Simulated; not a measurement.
MgSe:

```xyz
2
Lattice="0.0000 2.7255 2.7255 2.7255 0.0000 2.7255 2.7255 2.7255 0.0000" Properties=species:S:1:pos:R:3 pbc="T T T"
Se    2.7255    2.7255    2.7255
Mg    0.0000    0.0000    0.0000
```

Base run:

```yaml
Program: an electronic-structure code
Functional: PBEsol
Potentials_or_basis: all-electron LAPW, scalar-relativistic
Cutoff: 192 eV
Density_cutoff: 767 eV
Basis_error_allowed: 0.001 eV/atom
k_mesh: 8 × 8 × 8
Occupations: fermi-dirac, width 0.05 eV
Spin: no spin polarisation
```

Its results: band gap on the k mesh 1.77 eV, indirect (least direct gap 2.50 eV); pressure -0.1 GPa.

**Question.** After a change of settings the same cell gave: band gap on the k mesh 1.66 eV, indirect (least direct gap 2.38 eV); pressure -2.1 GPa. Which change was it?
A. functional from PBEsol to PBE; occupations from fermi-dirac, width 0.05 eV to gaussian, width 0.1 eV
B. potentials or basis from all-electron LAPW, scalar-relativistic to all-electron PAW datasets made for the crystal
C. potentials or basis from all-electron LAPW, scalar-relativistic to all-electron LAPW, inner shells corrected to Dirac's equation
D. functional from PBEsol to LDA

**Answer.** D.

LDA binds more tightly than PBEsol, so the same cell stands under less pressure.

Not every run made on this cell is shown here.

Wall time of the runs with 2 atoms in the input: PBE single point, 3.7 s on one thread of Arm Neoverse V2; LDA band structure, 6.7 s on one thread of Arm Neoverse V1; PBEsol band structure (4 runs), 5.1 to 7.5 s each on one thread of Arm Neoverse V1. This isn't a like-for-like benchmark. The hosts were shared, and the program was a development build.
